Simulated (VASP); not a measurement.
Crystal: Ti2Sn.

```
Ti Sn
1.0
     4.65300    0.00000    0.00000
    -2.32650    4.02962    0.00000
     0.00000    0.00000    5.70000
Ti Sn
4 2
Direct
  0.33333 0.66667 0.75000
  0.66667 0.33333 0.25000
  0.00000 0.00000 0.00000
  0.00000 0.00000 0.50000
  0.33333 0.66667 0.25000
  0.66667 0.33333 0.75000
```

| Quantity | Value |
| --- | --- |
| Program | VASP 6.6.1 |
| Task | relaxation of cell and atoms |
| Functional | PBE |
| Potentials or basis | VASP PAW PBE potentials, release 64 (Ti_sv, Sn_d) |
| Cutoff | 520 eV |
| k mesh | 8 × 8 × 6 |
| Occupations | gaussian, width 0.1 eV |
| Spin | no spin polarisation |

At the start: pressure 4.3 GPa; volume 17.81 Å³/atom.

Question: How do energy, volume and symmetry change on relaxing?

Answer: Over 5 steps the energy falls by 15.9 meV/atom and the volume is 18.40 Å³/atom (+3.3 %); space group P6_3/mmc (No. 194, to 0.05 Å).

Step by step:
```
step  energy change (eV)  largest force (eV/Å)  pressure (GPa)  volume (Å³)
   1              0.0000                0.0000            4.26       106.87
   2             -0.0458                0.0000           -3.73       114.31
   3             -0.0896                0.0000           -0.71       111.15
   4             -0.0950                0.0000            0.12       110.27
   5             -0.0952                0.0000           -0.02       110.41
```

Final structure:
```
Ti Sn
1.0
     4.75348    0.00000    0.00000
    -2.37674    4.11664    0.00000
     0.00000    0.00000    5.64229
Ti Sn
4 2
Direct
  0.33333 0.66667 0.75000
  0.66667 0.33333 0.25000
  0.00000 0.00000 0.00000
  0.00000 0.00000 0.50000
  0.33333 0.66667 0.25000
  0.66667 0.33333 0.75000
```

Run time: the PBE cell relaxation behind this (6 atoms in its input) took 5.3 min of wall time on one MPI rank of Intel Xeon 6975P-C (Granite Rapids). Command: `mpirun -np 1 vasp_std > vasp.out`. The host was shared with other jobs, which can slow a run.
